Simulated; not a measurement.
**KI: core levels**

Wanted: core-level energies of KI, as photoemission would probe them. The cell is a computed entry of the Materials Project. Planned: a single point, then the dielectric response, then core holes.

Computed with an electronic-structure code (DFT, PBE, plane-wave PAW, default files, scalar-relativistic, unless a step's input says otherwise).

**What was measured.**

A printed reference work, monograph reports, for a bulk crystal of KI: band gap 6.32 eV; high-frequency dielectric constant 2.65.

The results are compared with them further down.

### 1 The starting structure

The structure is cubic, space group Fm-3m (No. 225). Conventional cell: a = 7.085 Å, b = 7.085 Å, c = 7.085 Å, α = 90.00°, β = 90.00°, γ = 90.00°. K (site symmetry m-3m) has 6 I at 3.54 Å as nearest neighbours. I (site symmetry m-3m) has 6 K at 3.54 Å as nearest neighbours.

As a file:

```cif
data_structure
_symmetry_space_group_name_H-M 'P 1'
_symmetry_Int_Tables_number 1
_cell_length_a 5.0098
_cell_length_b 5.0098
_cell_length_c 5.0098
_cell_angle_alpha 60.000
_cell_angle_beta 60.000
_cell_angle_gamma 60.000
_cell_volume 88.91
loop_
_atom_site_label
_atom_site_type_symbol
_atom_site_fract_x
_atom_site_fract_y
_atom_site_fract_z
_atom_site_occupancy
K1 K 0.00000 0.00000 0.00000 1
I1 I 0.50000 0.50000 0.50000 1
```

### 2 Single point at the given positions

The input, input.yaml:

```yaml
crystal:
  lattice:
    - [0.0, 3.5424356157, 3.5424356157]
    - [3.5424356157, 0.0, 3.5424356157]
    - [3.5424356157, 3.5424356157, 0.0]
  atoms:
    - { symbol: K, position: [0.0, 0.0, 0.0] }
    - { symbol: I, position: [0.5, 0.5, 0.5] }
kpoints:
  mp_grid: { grid: [7, 7, 7] }
scf:
  occupations: { method: fermi_dirac, width: 0.02 }
hamiltonian:
  xc: pbe
  pseudopotentials: { kind: paw }
output:
  forces: true
  stress: true
  populations: true
  efg:
    quadrupole_moments_barn: { K: 0.0603, I: -0.68822 }
    contact_densities: true
```

Started as:

```sh
> dft run input.yaml --threads 1 --pin off --max-ram 2560MiB --backend cpu --events-out ev --progress --plain --runs-dir out
```

Output:

```text
Warning: RAYON_NUM_THREADS=1 ignored (pool sized by the plan → 1); use --threads N
I: output.efg is read without spin–orbit coupling, which moves field gradients at and beside such atoms by some per cent and up to a factor of two; PAW files take it under magnetization.noncollinear and magnetization.spin_orbit
Engine: dft, aarch64-unknown-linux-gnu
Pseudopotentials: kind: paw
Pseudopotential: K, paw, valence charge 9, recommended cutoff 420 eV (normal), K.paw
Pseudopotential: I, paw, valence charge 17, recommended cutoff 420 eV (normal), I.paw
Functional definition: PBE
  parameter kappa = 0.804
  parameter beta = 0.06672455060314922
  exchange = pbe_x(kappa = kappa, mu = beta*pi^2/3)
  correlation = pbe_c(beta = beta)
Crystal: 2 atoms, lattice volume = 88.907 Å³
Basis set: ecut = 420 eV, 1807 PW (Γ), exchange–correlation on 72×72×72 points (8 copies of the dense FFT grid, shifted against one another)
Bands: 17, of which v1, the nominal top of the filled ones, is band 13 counted from 1 (12 counted from 0)
Symmetry: 48 space group operations
Space group: Fm-3m (ITA 225), of the structure as read, at distance tolerance 4.5e-5 Å
k-points: 20 of 343
Non-local potential: K, projectors of the file, l = 0: 3, l = 1: 2, l = 2: 2
Non-local potential: I, projectors of the file, l = 0: 2, l = 1: 2, l = 2: 2, l = 3: 2
PAW form: soft (Blöchl's): semilocal exchange-correlation on the pseudo side does not see the compensation charge
PAW one-centre angular grid: K, 110 points (default); XC on 64 Gauss nodes
PAW one-centre angular grid: I, 590 points (default); XC on 64 Gauss nodes
Initial density: superposition of atomic densities (neutral atoms: chi_scale 0, normalization atom), corrected by the library's trained network
Initial wavefunctions: pseudopotential atomic-orbital guess
Functional: x = pbe(κ = 0.804, μ = 0.2195149727645171), c = pbe(β = 0.06672455060314922)
SCF iter   1: F=—  HF=-9053.692976 eV  |F-HF|=—  |Δ(HF+E_count)|=         —  Δρ=2.26e-4  dr2=2.45e-5  ethr=1.77e-3  ⟨swp⟩=7.8  Hψ=2051  notcnv=0
preconditioner: auto → none  [insulator: Δε(μ)=3.941 eV  Ē_g=13.740 eV  σ=0.020 eV  W_gap=1.00  n_scr=14 (ndim 8)  ℏωp=14.7 eV  f_vac=0.141  D(μ)=0.00/eV (n_scr^D=0)  ε∞_Penn≈2.2]
SCF iter   2: F=—  HF=-9053.692383 eV  |F-HF|=—  |Δ(HF+E_count)|=   5.93e-4  Δρ=2.50e-4  dr2=9.72e-5  ethr=9.43e-8  ⟨swp⟩=3.8  Hψ=1117  notcnv=0
SCF iter   3: F=—  HF=-9053.692356 eV  |F-HF|=—  |Δ(HF+E_count)|=   2.74e-5  Δρ=1.23e-4  dr2=1.95e-5  ethr=9.43e-8  ⟨swp⟩=2.0  Hψ=600  notcnv=0
SCF iter   4: F=—  HF=-9053.692362 eV  |F-HF|=—  |Δ(HF+E_count)|=   6.33e-6  Δρ=2.06e-5  dr2=4.61e-7  ethr=7.51e-8  ⟨swp⟩=2.0  Hψ=600  notcnv=0
iter 5 did not close the SCF: its close was put off for the readings that it lacked (scf_convergence_deferred on its scf_iter line)
SCF iter   5: F=-9053.692363 eV  HF=-9053.692363 eV  |F-HF|=6.29e-8  |Δ(HF+E_count)|=   1.17e-6  Δρ=6.20e-6  dr2=5.60e-8  ethr=1.77e-9  ⟨swp⟩=2.0  Hψ=601  notcnv=0
SCF iter   6: F=-9053.692363 eV  HF=-9053.692363 eV  |F-HF|=1.73e-8  |Δ(HF+E_count)|=   2.17e-8  Δρ=2.87e-6  dr2=1.43e-8  ethr=2.15e-10  ⟨swp⟩=4.1  Hψ=1520  notcnv=0
SCF 1 converged in 6 iterations: F = -9053.692363 eV  dr2 = 1.43e-8
SCF converged after 6 iterations
Free energy (F): -9053.692363 eV
Harris-Foulkes:  -9053.692363 eV  (|F-HF|=1.73e-8)
Internal energy: -9053.692363 eV  (E = F + TS)
E sigma→0 (E₀):  -9053.692363 eV
Fermi energy:    4.189743 eV
--- Per-component energies (eV) ---
  E_band       = -523.199607
  E_kinetic    = 443.007543
  E_local      = -2840.097604  (includes V_loc(G=0)·N_el)
  E_nonlocal   = -77.403397
  E_hartree    = 1346.074371
  E_xc         = -263.439523
  E_vxc        = -293.740002  (∫ρ·V_xc dr)
  E_paw        = -5599.042244  (= ΣΔE_a)
  E_vpaw       = -447.107683  (= ΣTr[D̂ρ^β])
  E_aug_tail   = 0.000003  (compensation charges beyond the density's cutoff)
  E_ewald      = -2062.791512
  E_smearing   = -0.000000  (= −TS)
  E_closure    = 0.000000  (closes the sum)
  Σ components = -9053.692363   (vs F -9053.692363, Δ=0.00e0)
--- Forces (eV/Å), atoms counted from 1 ---
  atom   1  K     -0.00000000    -0.00000000    -0.00000000
  atom   2  I      0.00000000     0.00000000     0.00000000
  max |Σ_I F_I| component: 6.15e-29 eV/Å
--- Stress (GPa, compression-positive) ---
        0.478567      -0.000000      -0.000000
        0.000000       0.478567      -0.000000
        0.000000       0.000000       0.478567
  P = ⅓ Tr σ = 0.4786 GPa (4.786 kbar)
--- PAW observables at the nuclei: V_zz in 10²¹ V/m², potentials from the cell's mean, atoms counted from 1 ---
  atom   1  K  V_zz =    +0.000000   η = 0.0000   by run symmetry: forbidden   C_q = +0.0000 MHz
            electrostatic potential = -2062.893633 V   contact ρ = 34767.158618 e/Å³
  atom   2  I  V_zz =    -0.000000   η = 0.0000   by run symmetry: forbidden   C_q = +0.0000 MHz
            electrostatic potential = -8884.586174 V   contact ρ = 1603912.477119 e/Å³
--- Band table (eV; the first three rows and the last of 20) ---
  k-point 0: bands = ["-40.5275", "-40.5275", "-40.5248", "-40.5248", "-40.5248", "-26.3062", "-9.7933", "-9.7933", "-9.7933", "-8.2871", "2.2025", "2.2025", "2.2025", "6.1504", "8.7126", "8.7126", "8.7126"]
  k-point 1: bands = ["-40.5275", "-40.5275", "-40.5247", "-40.5247", "-40.5247", "-26.3059", "-9.8227", "-9.7938", "-9.7938", "-8.2345", "1.8843", "2.1355", "2.1355", "6.6285", "8.6305", "8.9280", "8.9280"]
  k-point 2: bands = ["-40.5275", "-40.5275", "-40.5247", "-40.5247", "-40.5247", "-26.3050", "-9.8831", "-9.7947", "-9.7947", "-8.1208", "1.3209", "1.9939", "1.9939", "7.3975", "8.9288", "9.4737", "9.4737"]
  k-point 19: bands = ["-40.5275", "-40.5275", "-40.5247", "-40.5247", "-40.5247", "-26.3037", "-9.8542", "-9.8257", "-9.8117", "-8.0871", "1.4221", "1.4421", "1.7301", "8.2999", "8.9397", "9.0737", "10.3745"]
--- Löwdin populations: 2 sites ---
  site symbol       q [e]
     0      K      8.3026
     1      I     17.6480
  spilling = 0.001900 (of n_electrons = 26.000000)
```

Wall time 4.1 s (1 thread of Arm Neoverse V1, shared host); peak memory 0.39 GiB.

State: gap on the mesh 3.95 eV, largest force 0.000 eV/Å, pressure 0.5 GPa.

Like atoms gathered into sites:

| site | atoms | first shell | V_zz (10²¹ V/m²) | η | C_Q (MHz) |
| --- | --- | --- | --- | --- | --- |
| K | 1 | 6 I at 3.54 Å | 0.00 | – | 0 (³⁹K) |
| I | 2 | 6 K at 3.54 Å | 0.00 | – | 0 (¹²⁷I) |

C_Q = eQV_zz/h, which is 24.18 MHz for Q = 1 b and V_zz = 10²¹ V/m²; η = (V_xx − V_yy)/V_zz. Nuclear quadrupole moments: year-2017 set (Pyykkö).

### 3 Dielectric tensor and Born charges

input.yaml: that of step 2 with these lines changed.

```diff
@@ -11,3 +11,3 @@
 scf:
-  occupations: { method: fermi_dirac, width: 0.02 }
+  occupations: { method: fixed }
 hamiltonian:
@@ -17,6 +17,3 @@
   forces: true
-  stress: true
-  populations: true
-  efg:
-    quadrupole_moments_barn: { K: 0.0603, I: -0.68822 }
-    contact_densities: true
+dielectric:
+  field_mesh: kpoints
```

Started as:

```sh
> dft run input.yaml --threads 1 --pin off --max-ram 2560MiB --backend cpu --events-out ev --progress --plain --runs-dir out
```

Output:

```text
Warning: RAYON_NUM_THREADS=1 ignored (pool sized by the plan → 1); use --threads N
[... 9 set-up lines as earlier in the session ...]
Crystal: 2 atoms, lattice volume = 88.907 Å³
Basis set: ecut = 420 eV, 1807 PW (Γ), exchange–correlation on 72×72×72 points (8 copies of the dense FFT grid, shifted against one another)
Bands: 17, of which v1, the nominal top of the filled ones, is band 13 counted from 1 (12 counted from 0)
[... 1 set-up line as earlier in the session ...]
k-points: 40 of 343 (irreducible under 8 space group operations, time reversal used)
[... 8 set-up lines as earlier in the session ...]
SCF iter   1: F=—  HF=-9053.692951 eV  |F-HF|=—  |Δ(HF+E_count)|=         —  Δρ=2.22e-4  dr2=2.41e-5  ethr=1.77e-3  ⟨swp⟩=5.6  Hψ=3143  notcnv=0  defer=75
preconditioner: auto → none  [insulator: Δε(μ)=3.940 eV  Ē_g=13.740 eV  n_scr=14 (ndim 8)  ℏωp=14.7 eV  f_vac=0.141  ε∞_Penn≈2.2]
SCF iter   2: F=—  HF=-9053.692383 eV  |F-HF|=—  |Δ(HF+E_count)|=   5.68e-4  Δρ=2.47e-4  dr2=9.68e-5  ethr=9.26e-8  ⟨swp⟩=3.7  Hψ=2142  notcnv=0  defer=78
SCF iter   3: F=—  HF=-9053.692356 eV  |F-HF|=—  |Δ(HF+E_count)|=   2.75e-5  Δρ=1.22e-4  dr2=1.95e-5  ethr=9.26e-8  ⟨swp⟩=2.0  Hψ=1200  notcnv=0  defer=77
SCF iter   4: F=—  HF=-9053.692362 eV  |F-HF|=—  |Δ(HF+E_count)|=   6.80e-6  Δρ=1.98e-5  dr2=4.17e-7  ethr=7.51e-8  ⟨swp⟩=2.0  Hψ=1204  notcnv=0  defer=78
SCF iter   5: F=—  HF=-9053.692363 eV  |F-HF|=—  |Δ(HF+E_count)|=   6.30e-7  Δρ=6.36e-6  dr2=5.80e-8  ethr=1.60e-9  ⟨swp⟩=2.0  Hψ=1202  notcnv=0  defer=67
SCF iter   6: F=—  HF=-9053.692363 eV  |F-HF|=—  |Δ(HF+E_count)|=   2.17e-8  Δρ=2.96e-6  dr2=1.54e-8  ethr=2.23e-10  ⟨swp⟩=2.1  Hψ=1204  notcnv=0  defer=67
SCF iter   7: F=—  HF=-9053.692363 eV  |F-HF|=—  |Δ(HF+E_count)|=   7.70e-9  Δρ=9.11e-7  dr2=1.21e-9  ethr=5.91e-11  ⟨swp⟩=2.1  Hψ=1200  notcnv=0  defer=67
SCF iter   8: F=—  HF=-9053.692363 eV  |F-HF|=—  |Δ(HF+E_count)|=  7.09e-10  Δρ=2.92e-7  dr2=1.26e-10  ethr=4.64e-12  ⟨swp⟩=2.0  Hψ=1200  notcnv=0  defer=67
SCF iter   9: F=-9053.692363 eV  HF=-9053.692363 eV  |F-HF|=1.82e-11  |Δ(HF+E_count)|=  8.37e-11  Δρ=9.21e-8  dr2=1.24e-11  ethr=1.00e-12  ⟨swp⟩=8.6  Hψ=3735  notcnv=0
SCF 1 converged in 9 iterations: F = -9053.692363 eV  dr2 = 1.24e-11
NSCF: frozen V_eff on 5 k-points
DFPT response loops at Γ: preconditioner auto → none (the input reference at scf.mixing.eps_inf says where Resta's filter doesn't serve); β = 0.50; Broyden in place of MSR1
SCF converged after 9 iterations
Free energy (F): -9053.692363 eV
Harris-Foulkes:  -9053.692363 eV  (|F-HF|=1.82e-11)
Internal energy: -9053.692363 eV  (E = F + TS)
E sigma→0 (E₀):  -9053.692363 eV
Fermi energy:    2.202632 eV
--- Per-component energies (eV) ---
  E_band       = -523.195674
  E_kinetic    = 443.007524
  E_local      = -2840.093464  (includes V_loc(G=0)·N_el)
  E_nonlocal   = -77.403839
  E_hartree    = 1346.070393
  E_xc         = -263.439351
  E_vxc        = -293.739806  (∫ρ·V_xc dr)
  E_paw        = -5599.042115  (= ΣΔE_a)
  E_vpaw       = -447.106655  (= ΣTr[D̂ρ^β])
  E_aug_tail   = 0.000003  (compensation charges beyond the density's cutoff)
  E_ewald      = -2062.791512
  E_smearing   = -0.000000  (= −TS)
  E_closure    = -0.000000  (closes the sum)
  Σ components = -9053.692363   (vs F -9053.692363, Δ=0.00e0)
--- Forces (eV/Å), atoms counted from 1 ---
  atom   1  K     -0.00000000     0.00000000     0.00000000
  atom   2  I      0.00000000    -0.00000000    -0.00000000
  max |Σ_I F_I| component: 6.04e-29 eV/Å
--- Band table (eV; the first three rows and the last of 40) ---
  k-point 0: bands = ["-40.5272", "-40.5272", "-40.5244", "-40.5244", "-40.5244", "-26.3063", "-9.7934", "-9.7934", "-9.7934", "-8.2870", "2.2026", "2.2026", "2.2026", "6.1505", "8.7126", "8.7126", "8.7126"]
  k-point 1: bands = ["-40.5272", "-40.5272", "-40.5244", "-40.5244", "-40.5244", "-26.3059", "-9.8228", "-9.7938", "-9.7938", "-8.2344", "1.8844", "2.1356", "2.1356", "6.6286", "8.6305", "8.9280", "8.9280"]
  k-point 2: bands = ["-40.5272", "-40.5272", "-40.5244", "-40.5244", "-40.5244", "-26.3051", "-9.8832", "-9.7948", "-9.7948", "-8.1207", "1.3210", "1.9940", "1.9940", "7.3976", "8.9288", "9.4737", "9.4737"]
  k-point 39: bands = ["-40.5272", "-40.5272", "-40.5244", "-40.5244", "-40.5243", "-26.3037", "-9.8542", "-9.8257", "-9.8118", "-8.0870", "1.4222", "1.4421", "1.7302", "8.3000", "8.9398", "9.0738", "10.3745"]
--- Dielectric response (ions clamped): 1 representative field direction + reference, on 40 of 343 k-points (Σ response iterations 8) ---
  k mesh reduced under 8 symmetry operations, with k and −k counted as one. Each operation leaves every solved perturbation unchanged. A smaller set is not considered because the run solves the response to a homogeneous field
  ε∞ (high-frequency dielectric tensor):
        2.860840    -0.000000    -0.000000
        0.000000     2.860840    -0.000000
        0.000000     0.000000     2.860840
  Born effective charges Z* (e; rows j = field, columns β = displacement):
    site 0:
         1.14417    0.00000    0.00000
        -0.00000    1.14417   -0.00000
        -0.00000   -0.00000    1.14417
    site 1:
        -1.14417   -0.00000   -0.00000
         0.00000   -1.14417    0.00000
         0.00000    0.00000   -1.14417
  Z* charge neutrality: 3.478e-5 e pre-enforcement
  k-mesh period / interband length: 35.1 Å / 1.63 Å = 21.46 at k = (0.0000, 0.0000, 0.0000), direct gap 3.948 eV — 14 or more, which is no proof of convergence
```

Run time: 23 s. Hardware: 1 thread of Arm Neoverse V1, shared host; peak memory 0.5 GiB.

Principal values of ε∞: 2.86, 2.86, 2.86; mean 2.86.

```csv
element,atoms,principal values of Z* (e),mean
K,1,"+1.14, +1.14, +1.14",+1.14
I,2,"-1.14, -1.14, -1.14",-1.14
```

(Part 1 of 2 ends here.)
